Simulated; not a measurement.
TiOs under changes of volume

One of the cells (14.609 Å³/atom); the others are scaled copies at fixed shape and fractional positions:

```
Os Ti
1.0
     3.08000    0.00000    0.00000
     0.00000    3.08000    0.00000
     0.00000    0.00000    3.08000
Os Ti
1 1
Cartesian
  0.0000 0.0000 0.0000
  1.5400 1.5400 1.5400
```

* Program: an electronic-structure code
* Functional: PBEsol
* Potentials or basis: JTH PAW
* Cutoff: 1230 eV (not typed: the program's choice for these potentials)
* k mesh: 9 × 9 × 9
* Occupations: fermi-dirac, width 0.05 eV
* Spin: no spin polarisation

```csv
volume (Å³/atom),energy over the lowest point (meV/atom),pressure (GPa)
13.733,24.54,13.2
14.025,6.65,6.7
14.317,0.00,0.9
14.609,?,?
14.901,15.66,-9.0
15.193,36.02,-13.3
15.486,63.63,-17.0
```

What does the run at 14.609 Å³/atom give?

Energy over the lowest point 3.35 meV/atom; pressure -4.4 GPa.

Worked out: A Birch-Murnaghan fit of order 3 (a polynomial in V^(-2/3)) to the other rows has its minimum at 14.36 Å³/atom with B0 = V·E''(V) = 266 GPa and B' = 4.5. It gives 3.35 meV/atom at 14.609 Å³/atom, against the run's 3.35, and -dE/dV = -4.4 GPa, against -4.4.

Energies are extrapolated to zero smearing.

Time and hardware: 7 timed runs behind this (PBEsol single point; inputs of 2 atoms) took 2.4 to 3.3 s of wall time each (median 3 s), on 2 threads of Arm Neoverse V1. Launch command: `dft run input.yaml --threads 2 --pin off --max-ram 5632MiB --backend cpu --events-out ev --progress --plain --runs-dir out`. The hosts were shared with other jobs. The program was a development build.
